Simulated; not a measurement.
Runs of the program on TiPd2. Symmetry: I4/mmm, No. 139, tetragonal system. The conventional cell has a = 3.275 Å, b = 3.275 Å, c = 8.776 Å, α = 90.00°, β = 90.00°, γ = 90.00°. Pd (site symmetry 4mm) has 5 Ti at 2.69 to 3.01 Å and 5 Pd at 2.75 to 2.83 Å as nearest neighbours. Ti (site symmetry 4/mmm) is surrounded by 10 Pd at 2.69 to 3.01 Å. The cell comes from a database or a generator and needn't be the stable form of this composition.

```csv
task,level,potentials or basis,spin,k mesh,cutoff (eV),basis error allowed,pressure (GPa),largest force (eV/Å)
band structure,PBEsol,"all-electron LAPW, non-relativistic",off,11 × 11 × 11,248,0.002 eV/atom,(b),0.04
band structure,PBEsol,all-electron PAW datasets made for the crystal,off,11 × 11 × 11,280,-,-8.3,0.08
band structure,r2SCAN,"all-electron LAPW, scalar-relativistic",off,11 × 11 × 11,247,0.002 eV/atom,-4.9,0.06
band structure,PBEsol,"all-electron LAPW, relativistic spinors","SOC, no magnetisation",8 × 8 × 8,248,0.002 eV/atom,-8.4,0.09
band structure,LDA,"all-electron LAPW, scalar-relativistic",off,11 × 11 × 11,247,0.002 eV/atom,(a),0.15
band structure,PBEsol,"all-electron LAPW, scalar-relativistic",off,11 × 11 × 11,247,0.002 eV/atom,-8.3,0.08
band structure,PBEsol,"all-electron LAPW, scalar-relativistic",off,8 × 8 × 8,247,0.002 eV/atom,-8.4,0.09
```

Alike in all rows: cell as given; smearing fermi-dirac 0.05 eV.

Q: Fill in the values left out.

A: (a) -13.2; (b) -2.5.

Caveats: the k mesh is thin for a metal, which can move the energy by tens of meV per atom (some runs); relativity is left out, which matters for the heavier elements (some runs).

Not every run made on this cell is shown here.

Wall time of the runs with 3 atoms in the input: LDA band structure, 31 s; r2SCAN band structure, 36 s; PBEsol band structure (4 runs), 11 s to 2.4 min each; PBEsol band structure with spin-orbit coupling, 2 min. They ran on 2 threads of various Intel Xeon processors. Launch command: `dft run input.yaml --threads 2 --pin off --max-ram 8192MiB --backend cpu --events-out ev --progress --plain --runs-dir out`. Each time covers all that its run computed. The hosts were shared, and the program was a development build.
